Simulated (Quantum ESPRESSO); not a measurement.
Crystal: YS.

```
Y S
1.0
     0.00000    2.74365    2.74365
     2.74365    0.00000    2.74365
     2.74365    2.74365    0.00000
Y S
1 1
Direct
  0.50000 0.50000 0.50000
  0.00000 0.00000 0.00000
```

| Quantity | Value |
| --- | --- |
| Program | Quantum ESPRESSO 7.5 |
| Task | single point |
| Functional | PBE |
| Potentials or basis | SSSP 1.3 efficiency PBE |
| Cutoff | 748 eV |
| Density cutoff | 5987 eV |
| k mesh | 8 × 8 × 8 |
| Occupations | fermi-dirac, width 0.05 eV |
| Spin | no spin polarisation |

On this cell: pressure 2.3 GPa; largest force zero by symmetry; band gap on the k mesh none (metal or under the smearing width).

The same run follows on a disturbed copy (atoms moved at random, drawn with an rms of 0.05 Å):

```
Y S
1.0
     0.00000    2.74365    2.74365
     2.74365    0.00000    2.74365
     2.74365    2.74365    0.00000
Y S
1 1
Cartesian
  2.7196 2.7114 2.7405
  0.0395 -0.0153 0.0007
```

Problem. What does the disturbed cell give?

Solution. The energy (extrapolated to zero smearing) moves by +8.2 meV/atom; pressure 2.5 GPa; largest force 0.497 eV/Å; band gap on the k mesh none (metal or under the smearing width).

Forces in eV/Å, atoms in the order of the input:
```
Y    0.480  0.125  0.029
S   -0.480 -0.125 -0.029
```

Stress tensor (GPa, compression positive):
```
 2.87 -0.03 -0.01
-0.03  2.32  0.00
-0.01  0.00  2.28
```

Run times: of two timed runs behind this (PBE single point; inputs of 2 atoms), the shorter took 26 s of wall time and the longer 2.4 min, on one thread of Arm Neoverse V1. Launch command of the longer: `OMP_NUM_THREADS=1 pw.x -in pw.in > pw.out`. The hosts were shared with other jobs.
